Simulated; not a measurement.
# RbBiS2: axial (c/a) deformation path

Method: DFT PBE, scalar-relativistic, plane waves, PAW. Settings: plane waves to 420 eV, k-mesh 9×9×9 (Γ-centred), Gaussian smearing 0.05 eV. Spin–orbit coupling is left out, which matters for the heavy elements here. No spin polarisation. Energies are free energies at this smearing, counted from the undisturbed cell; pressure is positive in compression.

The starting cell (as given, not relaxed at this level; it stands at 1.0 GPa, and it needn't be the usual structure):

```
Rb Bi S
1.0
     2.07775    1.19959    7.71385
    -2.07775    1.19959    7.71385
     0.00000   -2.39917    7.71385
Rb Bi S
1 1 2
Direct
  0.50000 0.50000 0.50000
  0.00000 0.00000 0.00000
  0.73385 0.73385 0.73385
  0.26615 0.26615 0.26615
```

At fixed volume and fractional coordinates, lengths along (0.000, 0.000, 1.000) are scaled against those across it; ρ is that ratio over its starting value.

```csv
ρ,ΔE (meV/atom)
0.800,88.6
0.850,50.1
0.920,13.6
0.960,2.9
1.000,0.0
1.050,7.5
1.100,27.5
1.200,103.5
1.300,223.9
```

Q: Predict the gap on the mesh (eV) at each point.

A:
| ρ | gap on the mesh (eV) |
| --- | --- |
| 0.800 | 0.75 |
| 0.850 | 0.83 |
| 0.920 | 1.06 |
| 0.960 | 1.23 |
| 1.000 | 1.39 |
| 1.050 | 1.57 |
| 1.100 | 1.68 |
| 1.200 | 1.80 |
| 1.300 | 1.45 |

Cost: 9 of the runs behind this (PBE single point; inputs of 4 atoms) took 5.4 to 6.1 s of wall time each (median 5.6 s), on one thread (processor not recorded). Launch command: `dft run input.yaml --threads 1 --pin off --max-ram 1228MiB --backend cpu --events-out ev --progress --plain --runs-dir out`. The program was a development build.
